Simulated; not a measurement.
# Ba2NaReO6: the cost of one run

Method: reference: DFT r2SCAN+U, plane waves, PAW, scalar-relativistic, no spin polarisation.

1 further run of the same task is left out (it didn't finish).

## 1. The structure to begin with

The structure is cubic, space group Fm-3m (No. 225). The conventional cell has a = 8.315 Å, b = 8.315 Å, c = 8.315 Å, α = 90.00°, β = 90.00°, γ = 90.00°. Na (site symmetry m-3m) has 6 O at 2.30 Å as nearest neighbours. Around Ba (site symmetry -43m) lie 12 O at 2.95 Å. Re (site symmetry m-3m) has 6 O at 1.86 Å as nearest neighbours. Around O (site symmetry 4mm) lie 1 Re at 1.86 Å and 1 Na at 2.30 Å.

As a file:

```cif
data_structure
_symmetry_space_group_name_H-M 'P 1'
_symmetry_Int_Tables_number 1
_cell_length_a 5.8799
_cell_length_b 5.8799
_cell_length_c 5.8799
_cell_angle_alpha 60.000
_cell_angle_beta 60.000
_cell_angle_gamma 60.000
_cell_volume 143.75
loop_
_atom_site_label
_atom_site_type_symbol
_atom_site_fract_x
_atom_site_fract_y
_atom_site_fract_z
_atom_site_occupancy
Na1 Na 0.50000 0.50000 0.50000 1
Ba1 Ba 0.25000 0.25000 0.25000 1
Ba2 Ba 0.75000 0.75000 0.75000 1
Re1 Re 0.00000 0.00000 0.00000 1
O1 O 0.77600 0.22400 0.22400 1
O2 O 0.22400 0.77600 0.22400 1
O3 O 0.22400 0.77600 0.77600 1
O4 O 0.77600 0.22400 0.77600 1
O5 O 0.22400 0.22400 0.77600 1
O6 O 0.77600 0.77600 0.22400 1
```

## 2. Baseline

input.yaml reads:

```yaml
crystal:
  lattice:
    - [0.0, 4.157725, 4.157725]
    - [4.157725, 0.0, 4.157725]
    - [4.157725, 4.157725, 0.0]
  atoms:
    - { symbol: Na, position: [0.5, 0.5, 0.5] }
    - { symbol: Ba, position: [0.25, 0.25, 0.25] }
    - { symbol: Ba, position: [0.75, 0.75, 0.75] }
    - { symbol: Re, position: [0.0, 0.0, 0.0] }
    - { symbol: O, position: [0.776, 0.224, 0.224] }
    - { symbol: O, position: [0.224, 0.776, 0.224] }
    - { symbol: O, position: [0.224, 0.776, 0.776] }
    - { symbol: O, position: [0.776, 0.224, 0.776] }
    - { symbol: O, position: [0.224, 0.224, 0.776] }
    - { symbol: O, position: [0.776, 0.776, 0.224] }
  symmetry: { tolerance: 0.0003 }
kpoints:
  mp_grid: { grid: [4, 4, 4], shift: [0, 0, 0] }
magnetization:
  spin_polarized: false
scf:
  occupations: { method: fermi_dirac }
hamiltonian:
  pseudopotentials: { kind: paw }
  xc: r2scan
  hubbard:
    projectors: all-electron-ortho-atomic
    sites: [{ species: Re, l: d, u_eff: 2.91 }]
basis:
  ecutwfc: 500
output:
  forces: true
  stress: true
  eigenvalues: true
```

Started as:

```sh
dft run input.yaml --threads 1 --pin off --max-ram 2560MiB --backend cpu --events-out ev --progress --plain --runs-dir out
```

**Question.** How long does this run take on 1 thread of AMD EPYC 9R45 (Zen 5), shared host, and how much memory does it need?

About 8.3 s, with a peak of 0.95 GiB.
